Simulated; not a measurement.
ZnCdSeS under changes of volume

One of the cells (24.940 Å³/atom); the others are scaled copies at fixed shape and fractional positions:

```
Cd Se Zn S
1.0
     4.10752    0.00000    0.00000
    -2.05376    3.55722    0.00000
     0.00000    0.00000    6.82765
Cd Se Zn S
1 1 1 1
Direct
  0.00000 0.00000 0.51697
  0.33333 0.66667 0.35357
  0.33333 0.66667 0.98950
  0.00000 0.00000 0.89196
```

The cell comes from a database or a generator and needn't be the stable form of this composition.

```yaml
Program: an electronic-structure code
Functional: PBEsol
Potentials_or_basis: built-in PAW
Cutoff: "420 eV (not typed: the program's choice for these potentials)"
k_mesh: 8 × 8 × 4
Occupations: fermi-dirac, width 0.05 eV
Spin: no spin polarisation
```

```tsv
volume (Å³/atom)	energy over the lowest point (meV/atom)	pressure (GPa)	gap on the mesh (eV)	largest force (eV/Å)
23.444	0.00	0.1	0.64	0.079
23.943	1.86	-1.2	0.58	0.036
24.442	?	?	?	?
24.940	16.33	-3.3	0.47	0.060
25.439	28.17	-4.2	0.42	0.083
25.938	42.61	-5.0	0.37	0.110
26.437	59.36	-5.7	0.32	0.138
```

Question: What does the run at 24.442 Å³/atom give?

Answer: Energy over the lowest point 7.44 meV/atom; pressure -2.3 GPa; gap on the mesh 0.53 eV; largest force 0.035 eV/Å.

Worked out: A Birch-Murnaghan fit of order 3 (a polynomial in V^(-2/3)) to the other rows has its minimum at 23.46 Å³/atom with B0 = V·E''(V) = 63 GPa and B' = 4.6 at fixed shape and positions, which overstates the stiffness. It gives 7.45 meV/atom at 24.442 Å³/atom, against the run's 7.44, and -dE/dV = -2.3 GPa, against -2.3. A straight line through the other rows of the gap, of slope -2.65 eV per unit of ln V (its deformation potential), gives 0.53 eV, against the run's 0.53.

Energies are extrapolated to zero smearing.

Caveats: the PAW data sets come from PBE, with cores solved anew for the run's functional, which leaves a small shift of forces and pressure.

Spin-orbit coupling on Cd, Se is left out.

Run times: 7 timed runs behind this (PBEsol single point; inputs of 4 atoms) took 5.6 to 7.7 s of wall time each (median 5.9 s), on one thread of Intel Xeon at 2.3 GHz. Launch command: `dft run input.yaml --threads 1 --pin off --max-ram 3584MiB --backend cpu --events-out ev --progress --plain --runs-dir out`. The hosts were shared with other jobs. The program was a development build.
